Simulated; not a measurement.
The system is Mn3ZnC.

```
Zn Mn C
1.0
     3.87554    0.00000    0.00000
     0.00000    3.87554    0.00000
     0.00000    0.00000    3.87554
Zn Mn C
1 3 1
Cartesian
  0.0000 0.0000 0.0000
  1.9378 0.0000 1.9378
  1.9378 1.9378 0.0000
  0.0000 1.9378 1.9378
  1.9378 1.9378 1.9378
```

The cell comes from a database or a generator and needn't be the stable form of this composition.

| Property | Result |
| --- | --- |
| Program | unnamed code |
| Task | single point |
| Functional | PBE |
| Potentials or basis | built-in PAW |
| Cutoff | 420 eV (not typed: the program's choice for these potentials) |
| k mesh | 7 × 7 × 7 |
| Occupations | fermi-dirac, width 0.05 eV |
| Spin | collinear spin, ferromagnetic start |
| Starting moments | [0.0, 4.0, 4.0, 4.0, 0.0] μB |

On this cell: pressure -1.5 GPa; largest force zero by symmetry; net moment 6.95 μB per cell; site moments Zn -0.08; Mn +2.10; C -0.17 μB; band gap on the k mesh none (metal or under the smearing width).

The same run follows on a disturbed copy (atoms moved at random, drawn with an rms of 0.05 Å):

```
Zn Mn C
1.0
     3.87554    0.00000    0.00000
     0.00000    3.87554    0.00000
     0.00000    0.00000    3.87554
Zn Mn C
1 3 1
Cartesian
  -0.0561 0.0150 0.0555
  1.9270 0.0187 1.9020
  1.9549 1.9844 0.0315
  -0.0527 1.9144 1.9951
  1.9464 1.9673 1.9193
```

Task: What changes?

Result: The energy (extrapolated to zero smearing) moves by +22.3 meV/atom; pressure -0.6 GPa; largest force 1.472 eV/Å; net moment 6.95 μB per cell; site moments Zn -0.07; Mn +2.09, +2.05, +2.06; C -0.17 μB; band gap on the k mesh none (metal or under the smearing width).

Forces in eV/Å, atoms in the order of the input:
```
Zn   0.296  0.004 -0.251
Mn  -0.209  0.129  0.585
Mn  -0.443 -0.283 -0.979
Mn   1.424  0.311 -0.207
C   -1.067 -0.162  0.852
```

Stress tensor (GPa, compression positive):
```
-0.30 -0.12  0.04
-0.12 -0.95 -0.06
 0.04 -0.06 -0.65
```

Of two timed runs behind this (PBE single point; inputs of 5 atoms), the shorter took 4.3 s of wall time and the longer 68 s, on 2 threads of AMD EPYC 7B13 (Zen 3). Launch command: `dft run input.yaml --threads 2 --pin off --max-ram 5120MiB --backend cpu --events-out ev --progress --plain --runs-dir out`. The hosts were shared, so the times are rough. The program was a development build.
